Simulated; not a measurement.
Li2S:

```xyz
3
Lattice="0.0000 2.8445 2.8445 2.8445 0.0000 2.8445 2.8445 2.8445 0.0000" Properties=species:S:1:pos:R:3 pbc="T T T"
S     0.0000    0.0000    0.0000
Li    4.2668    4.2668    4.2668
Li    1.4223    1.4223    1.4223
```

Base run:

| Item | Value |
| --- | --- |
| Program | unnamed code |
| Functional | LDA |
| Potentials or basis | all-electron LAPW, scalar-relativistic |
| Cutoff | 152 eV (chosen from the basis error) |
| Basis error allowed | 0.002 eV/atom |
| k mesh | 8 × 8 × 8 |
| Occupations | fermi-dirac, width 0.05 eV |
| Spin | no spin polarisation |

Its results: band gap on the k mesh 3.17 eV, indirect (least direct gap 4.08 eV); pressure -2.6 GPa.

Q: The run is repeated on the same cell with these changes: functional from LDA to r2SCAN. What comes out?

A: Band gap on the k mesh 3.88 eV, indirect (least direct gap 4.96 eV); pressure 0.0 GPa.

r2SCAN gives the wider gap, since meta-GGAs in the generalised Kohn-Sham scheme recover part of the derivative discontinuity.

Wall times with 3 atoms in the input: LDA band structure, 2.2 s; r2SCAN band structure, 2.6 s. They ran on 2 threads of Intel Xeon Platinum 8375C (Ice Lake). This isn't a like-for-like benchmark. The hosts were shared, so the times are rough. The program was a development build.
